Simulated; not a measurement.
Ag2PdO2 (started from an entry of an open crystallographic database) at its r2SCAN+rVV10 geometry, run at 3 levels of theory. No spin polarisation and no zero-point or thermal motion.

The LDA input:
```yaml
crystal:
  lattice:
    - [-1.4952303199, 2.2727197949, 4.9122148677]
    - [1.4952303199, -2.2727197949, 4.9122148677]
    - [1.4952303199, 2.2727197949, -4.9122148677]
  atoms:
    - { symbol: Ag, position: [0.3577358671, 0.3577358671, 0.0] }
    - { symbol: Ag, position: [0.6422641329, 0.6422641329, 0.0] }
    - { symbol: Pd, position: [0.0, 0.0, 0.0] }
    - { symbol: O, position: [0.8586588784, 0.3586588784, 0.5] }
    - { symbol: O, position: [0.1413411216, 0.6413411216, 0.5] }
kpoints:
  mp_grid: { grid: [10, 10, 10] }
  band_path:
    path:
      - [0.0, 0.0, 0.0]
      - [0.5, 0.5, -0.5]
      - [0.2731633563, 0.7268366437, -0.2731633563]
      - [-0.2731633563, 0.2731633563, 0.2731633563]
      - [0.3035151919, -0.3035151919, 0.3035151919]
      - [0.6964848081, 0.3035151919, -0.3035151919]
      - [0.0, 0.5, 0.0]
      - [0.25, 0.25, 0.25]
      - [0.5, 0.0, 0.0]
    npoints: 1
hamiltonian:
  xc: lda
scf:
  occupations: { method: fermi_dirac, width: 0.02 }
  n_extra_bands: 5
output:
  forces: true
  stress: true
  eigenvalues: true
```

Main results, then, where recorded, the levels near the gap in eV from the Fermi energy (columns number the bands from 0), one row a point of the path (Γ, X, F₂, Σ₀, Y₀, U₀, R, W, S):
```
Crystal: 5 atoms, lattice volume = 66.772 Å³
Symmetry: 8 space group operations
Space group: Immm (ITA 71)
```
```
Basis set: ecut = 420 eV, 1287 PW (Γ), FFT grids on a1+a3, a2+a3, a3
k-points: 171 of 1000
SCF converged after 8 iterations
Free energy (F): -22867.194293 eV
Internal energy: -22867.193845 eV  (E = F + TS)
E sigma→0 (E₀):  -22867.194069 eV
Entropy (-TS):   -0.000448 eV (-0.090 meV/atom)
Fermi energy:    14.118631 eV
--- Forces (eV/Å), atoms counted from 1 ---
  atom   1  Ag      0.00000      0.00000      0.16365
  atom   2  Ag      0.00000      0.00000    -0.16365
  atom   3  Pd      0.00000      0.00000      0.00000
  atom   4  O       0.00000      0.00000      0.29743
  atom   5  O       0.00000      0.00000    -0.29743
--- Stress (GPa, compression-positive) ---
       -6.795164       0.000000       0.000000
        0.000000      -7.447656       0.000000
        0.000000       0.000000      -6.292139
  P = ⅓ Tr σ = -6.8450 GPa (-68.450 kbar)
```
```tsv
band_31	band_32	band_33	band_34	band_35	band_36
-2.018	-1.791	-0.788	-0.056	1.710	3.790
-1.867	-1.746	-0.816	1.575	1.762	1.841
-1.743	-1.011	-0.833	1.138	2.804	4.447
-1.743	-1.011	-0.833	1.138	2.804	4.447
-1.713	-0.908	-0.104	1.696	1.792	3.358
-1.713	-0.908	-0.104	1.696	1.792	3.358
-1.806	-1.176	-0.831	1.368	2.793	4.403
-0.695	-0.304	-0.014	0.881	2.638	5.092
-1.824	-0.917	-0.325	1.776	1.932	3.137
```

LDA gives no gap: the lowest nominally empty band dips 0.04 eV below the top of the last filled one (its bottom at Γ, the top at W), so the cell is a metal or semimetal at this level.

HSE06. Against the first input these blocks differ (the band path and keys that only write files left aside):
```yaml
kpoints:
  mp_grid: { grid: [6, 6, 6] }
hamiltonian:
  xc: hse06
```

```
Basis set: ecut = 420 eV, 1287 PW (Γ), FFT grids on a1+a3, a2+a3, a3
k-points: 46 of 216
Exchange kernel: α = 0.2500, screened, ω = 0.2079 Å⁻¹, Wigner–Seitz truncation, v(0) = 1045.3512 eV·Å³, q-mesh 6×6×6
hybrid outer 1: dexx = +6.307e-2 eV, tail = 1.97e-4 eV
hybrid outer 2: dexx = +4.022e-6 eV, tail = 1.30e-7 eV, Δε = 6.89e-3 eV, ΔF = 9.80e-3 eV/Å
hybrid outer 3: dexx = +7.680e-9 eV, tail = 2.24e-10 eV, Δε = 2.54e-4 eV, ΔF = 4.54e-4 eV/Å
hybrid SCF converged: 3 outer / 18 inner (+8 warm-up)
Free energy (F): -23293.261573 eV
Fermi energy:    14.070924 eV
--- Forces (eV/Å), atoms counted from 1 ---
  atom   1  Ag      0.00000      0.00000    -0.09180
  atom   2  Ag      0.00000      0.00000      0.09180
  atom   3  Pd      0.00000      0.00000      0.00000
  atom   4  O       0.00000      0.00000      0.54371
  atom   5  O       0.00000      0.00000    -0.54371
--- Stress (GPa, compression-positive) ---
        1.136110       0.000000       0.000000
        0.000000       3.300631       0.000000
        0.000000       0.000000       1.575559
  P = ⅓ Tr σ = 2.0041 GPa (20.041 kbar)
```
```tsv
band_31	band_32	band_33	band_34	band_35	band_36
-2.974	-2.824	-1.712	0.565	2.769	5.068
-2.917	-2.726	-1.688	2.538	2.539	2.840
-2.872	-1.908	-1.707	2.196	3.883	5.434
-2.872	-1.908	-1.707	2.196	3.883	5.434
-2.497	-1.511	-0.674	2.282	2.853	4.531
-2.497	-1.511	-0.674	2.282	2.853	4.531
-2.975	-2.059	-1.697	2.420	3.864	5.422
-1.394	-0.859	-0.596	1.770	3.546	6.107
-2.464	-1.579	-0.871	2.488	2.834	4.240
```

The HSE06 gap is indirect, 1.16 eV (W to Γ), below the direct gap of 2.28 eV at Γ. With the atoms held, the mean pressure is +2.0 GPa (compression positive). (The program warns that its thresholds are loose for a hybrid's stress.)

Q: In the first input these blocks are replaced (the band path and keys that only write files left aside):
```yaml
kpoints:
  mp_grid: { grid: [6, 6, 6] }
hamiltonian:
  xc: pbe0
scf:
  occupations: { method: fixed }
  n_extra_bands: 5
```
What comes out?

A:
```
Basis set: ecut = 420 eV, 1287 PW (Γ)
k-points: 46 of 216
Exchange kernel: α = 0.2500, full range, Wigner–Seitz truncation, v(0) = 19927.7230 eV·Å³, q-mesh 6×6×6
hybrid outer 1: dexx = +9.631e-2 eV, tail = 2.56e-4 eV
hybrid outer 2: dexx = +6.589e-6 eV, tail = 1.82e-7 eV, Δε = 6.40e-3 eV, ΔF = 2.85e-2 eV/Å
hybrid outer 3: dexx = +1.453e-8 eV, tail = 6.05e-10 eV, Δε = 3.47e-4 eV, ΔF = 1.17e-3 eV/Å
hybrid SCF converged: 3 outer / 18 inner (+7 warm-up)
Free energy (F): -23291.653674 eV
Fermi energy:    13.103064 eV
--- Forces (eV/Å), atoms counted from 1 ---
  atom   1  Ag      0.00000      0.00000    -0.10661
  atom   2  Ag      0.00000      0.00000      0.10661
  atom   3  Pd      0.00000      0.00000      0.00000
  atom   4  O       0.00000      0.00000      0.54455
  atom   5  O       0.00000      0.00000    -0.54455
--- Stress (GPa, compression-positive) ---
        1.114497       0.000000       0.000000
        0.000000       3.316745       0.000000
        0.000000       0.000000       1.530395
  P = ⅓ Tr σ = 1.9872 GPa (19.872 kbar)
```
```tsv
band_31	band_32	band_33	band_34	band_35	band_36
-2.417	-2.244	-1.148	1.876	4.127	6.414
-2.359	-2.164	-1.121	3.875	3.879	4.202
-2.312	-1.336	-1.141	3.547	5.221	6.778
-2.312	-1.336	-1.141	3.547	5.221	6.778
-1.916	-0.925	-0.080	3.587	4.210	5.881
-1.916	-0.925	-0.080	3.587	4.210	5.881
-2.415	-1.492	-1.131	3.775	5.199	6.771
-0.809	-0.275	0.004	3.064	4.884	7.432
-1.881	-0.995	-0.288	3.803	4.191	5.580
```
PBE0 gives an indirect gap of 1.87 eV, from W to Γ; the least direct gap is 3.02 eV at Γ. With the atoms held, the mean pressure is +2.0 GPa (compression positive). The stress of a hybrid is loosely converged here.

Small level splittings and stresses of the hybrids carry the error of their coarser meshes.

Totals of different functionals can't be compared.

Spin-orbit coupling is left out.

Time and hardware: 6 timed runs behind this (inputs of 5 atoms) took 9.4 s to 2.1 min of wall time each (median 76 s), on 2 threads of AMD EPYC 7R13 (Zen 3), plus one NVIDIA H100 GPU for 2 of the runs. Of these: LDA single point, 9.4 s on 2 threads; PBE band structure, 11 s on 2 threads; r2SCAN+rVV10 relaxation, 1.9 min on 2 threads; PBE0 single point, 2 min on one NVIDIA H100 GPU, with 2 threads; HSE06 single point, 2.1 min on one NVIDIA H100 GPU, with 2 threads. Each time covers all that its run computed. The hosts were shared, so the times are rough. The program was a development build.
